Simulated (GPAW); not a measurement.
Write an ASE script for GPAW 26.7.0 that does the following.

```yaml
Task: relaxation of cell and atoms
Functional: RPBE
Dispersion: D4
Potentials_or_basis: the program's PAW data sets (release 1.2.1) made for this functional
Cutoff: 600 eV
Basis: pw
k_mesh: 11 × 11 × 11
Occupations: fermi-dirac, width 0.05 eV
Spin: no spin polarisation
Maxiter: 150
Optimizer: BFGS
Fmax: 0.02 eV/Å
Max_steps: 40
Convergence: density=1e-05 forces=0.0001
```

The structure of Ta lies in POSCAR:

```
Ta
1.0
   -1.6512800000      1.6512800000      1.6512800000
    1.6512800000     -1.6512800000      1.6512800000
    1.6512800000      1.6512800000     -1.6512800000
Ta
1
Direct
    0.0000000000      0.0000000000      0.0000000000
```

These files were run (other wordings do the same):

run.py

```python
from ase.calculators.mixing import SumCalculator
from ase.filters import FrechetCellFilter
from ase.io import read, write
from ase.optimize import BFGS
from dftd4.ase import DFTD4
from gpaw import GPAW, PW

atoms = read('POSCAR')

calc = GPAW(mode=PW(600),
            xc='RPBE',
            kpts={'size': (11, 11, 11), 'gamma': True},
            occupations={'name': 'fermi-dirac', 'width': 0.05},
            nbands=15,
            convergence={'density': 1e-05, 'forces': 0.0001},
            maxiter=150,
            txt='gpaw.txt')
atoms.calc = SumCalculator([calc, DFTD4(method='rpbe')])
opt = BFGS(FrechetCellFilter(atoms), trajectory='relax.traj', logfile='-')
done = opt.run(fmax=0.02, steps=40)
calc.write('gs.gpw')
write('result.traj', atoms)
print('Converged:', done)
print('Cell:', atoms.cell.cellpar().round(4))
print('Volume:', round(atoms.get_volume(), 4))
print(atoms.get_scaled_positions().round(5))
```

Potentials or basis: the program's PAW data sets (release 1.2.1) made for this functional, pw.

Run with:

```console
$ OMP_NUM_THREADS=1 python run.py
```

Results of the run:

The relaxed volume is 18.18 Å³/atom. The relaxed cell is a = 2.869 Å, b = 2.869 Å, c = 2.869 Å, α = 109.47°, β = 109.47°, γ = 109.47° and the space group after relaxing (to 0.05 Å) is Im-3m (No. 229). The energy gained by relaxing is 0.8 meV/atom. The ionic steps are 2, the pressure after relaxing is 0.1 GPa and the band gap on the k mesh is none (metal or under the smearing width). The dispersion energy per atom is -0.514 eV.

Caveat: the real-space grid changes only in steps as the cell moves; pairwise dispersion overbinds metals, which lowers pressure and volume.

Run time: 24 s on 1 thread of Arm Neoverse V1, on a shared host, peak memory 0.15 GiB.
